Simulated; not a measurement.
**PIr2: properties at the relaxed cell**

One table from this session's results is given with a row withheld; the runs are named, their logs left out.

Program: an electronic-structure code. Level of theory: DFT PBEsol, scalar-relativistic, plane waves, PAW. These are calculated values, not measurements.

1 further run of the same task is left out (set aside as unsound or not needed).

### Starting point

It takes space group Fm-3m (No. 225, cubic). Conventional cell: a = 5.533 Å, b = 5.533 Å, c = 5.533 Å, α = 90.00°, β = 90.00°, γ = 90.00°. P (site symmetry m-3m) has 8 Ir at 2.40 Å in its first shell of neighbours. Around Ir (site symmetry -43m) lie 4 P at 2.40 Å.

Structure file:

```
CELL_PARAMETERS angstrom
0.00000 2.76634 2.76634
2.76634 0.00000 2.76634
2.76634 2.76634 0.00000
ATOMIC_POSITIONS crystal
P 0.00000 0.00000 0.00000
Ir 0.25000 0.25000 0.25000
Ir 0.75000 0.75000 0.75000
```

It is the result of an earlier relaxation at this level (volume 14.11 Å³/atom; gap on the mesh: none (metal)).

The first run:

The input, input.yaml:

```yaml
crystal:
  lattice:
    - [0.0, 2.7663420374, 2.7663420374]
    - [2.7663420374, 0.0, 2.7663420374]
    - [2.7663420374, 2.7663420374, 0.0]
  atoms:
    - { symbol: P, position: [0.0, 0.0, 0.0] }
    - { symbol: Ir, position: [0.25, 0.25, 0.25] }
    - { symbol: Ir, position: [0.75, 0.75, 0.75] }
basis:
  ecutwfc: 420
kpoints:
  mp_grid: { grid: [14, 14, 14] }
  band_path:
    path:
      - [[0.0, 0.0, 0.0], [0.5, 0.0, 0.5], [0.625, 0.25, 0.625]]
      - [[0.375, 0.375, 0.75], [0.0, 0.0, 0.0], [0.5, 0.5, 0.5], [0.5, 0.25, 0.75], [0.5, 0.0, 0.5]]
    npoints: 14
hamiltonian:
  xc: pbesol
scf:
  occupations: { method: gaussian, width: 0.1 }
  n_extra_bands: 7
output:
  forces: true
  stress: true
  eigenvalues: true
  populations: true
  dos: { projected: true, de: 0.02, nscf_kmesh: { grid: [21, 21, 21] } }
  bader: true
  write_density: true
  write_potential: true
  elf: true
  volumetric_format: npy
```

Run with:

```bash
> dft run input.yaml --threads 1 --pin off --max-ram 2560MiB --backend cpu --events-out ev --progress --plain --runs-dir out
```

Steps of the session up to this table: Electronic structure at the relaxed geometry; Point at V/V0 = 0.97; Point at V/V0 = 1.03; Point at V/V0 = 0.94; Volume × 1.06.

One of the session's tables, all rows but one given; the rest of the session is left out.

It belongs to the step «Equation of state». 

| volume (Å³/atom) | energy above the lowest point (meV/atom) | pressure (GPa) |
| --- | --- | --- |
| 13.266 | 54.6 | 21.95 |
| 13.690 | ? | ? |
| 14.113 | 0.0 | 0.00 |
| 14.537 | 11.4 | -8.39 |
| 14.960 | 43.2 | -15.40 |

**Question.** Estimate the row for volume (Å³/atom) = 13.690.

Worked estimate for «energy above the lowest point (meV/atom)». A straight line through the neighbours (13.266, 54.6) and (14.113, 0.0) gives 54.6 + (0.0 − 54.6) × (13.690 − 13.266) / (14.113 − 13.266) = 27.3; a parabola fitted to 3 rows on both sides gives 14.4.

**Answer.** energy above the lowest point (meV/atom): 12.8; pressure (GPa): 10.01. In «energy above the lowest point (meV/atom)» the line misses by +14.5 and the parabola by +1.6.

Timing: 5 of the runs behind this (PBEsol single point; inputs of 3 atoms) took 4.9 to 38 s of wall time each (median 5.4 s), on one thread of Arm Neoverse V2. The hosts were shared, and the program was a development build.
